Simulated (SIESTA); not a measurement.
The system is ScCd.

```xyz
2
Lattice="3.5263 0.0000 0.0000 0.0000 3.5263 0.0000 0.0000 0.0000 3.5263" Properties=species:S:1:pos:R:3 pbc="T T T"
Cd    0.0000    0.0000    0.0000
Sc    1.7631    1.7631    1.7631
```

The cell comes from a database or a generator and needn't be the stable form of this composition.

```yaml
Program: SIESTA 5.4.2
Task: single point
Functional: PBE
Potentials_or_basis: PseudoDojo 0.4 standard (PBE files)
Basis: DZP (energy shift 0.002 Ry; radii capped at 9.5 bohr)
Grid_cutoff: 800 Ry
Energy_shift: 0.002 Ry
k_mesh: 8 × 8 × 8
Occupations: fermi-dirac, width 0.05 eV
Spin: no spin polarisation
```

On this cell: pressure 1.0 GPa; largest force zero by symmetry; band gap on the k mesh none (metal or under the smearing width).

The same run follows on a disturbed copy (atoms moved at random, drawn with an rms of 0.05 Å):

```xyz
2
Lattice="3.5263 0.0000 0.0000 0.0000 3.5263 0.0000 0.0000 0.0000 3.5263" Properties=species:S:1:pos:R:3 pbc="T T T"
Cd    0.0303    0.0313    0.0187
Sc    1.7703    1.8129    1.7926
```

Problem. What does the disturbed cell give?

Solution. The energy (extrapolated to zero smearing) moves by +0.9 meV/atom; pressure 1.0 GPa; largest force 0.114 eV/Å; band gap on the k mesh none (metal or under the smearing width).

Forces on the atoms (eV/Å):
```
Cd  -0.084  0.067  0.039
Sc   0.084 -0.067 -0.039
```

Caveats: semicore shells carry a single zeta, which can move pressures by several GPa and volumes by a few percent; the basis of atomic orbitals isn't converged, which shifts pressures, moduli and gaps.

Timing: two timed runs behind this (PBE single point; inputs of 2 atoms) needed 2 min of wall time each, on one thread of Arm Neoverse N1. Launch command of the longer: `siesta ScCd.fdf > ScCd.out 2>&1`. The hosts were shared with other jobs, which can slow a run.
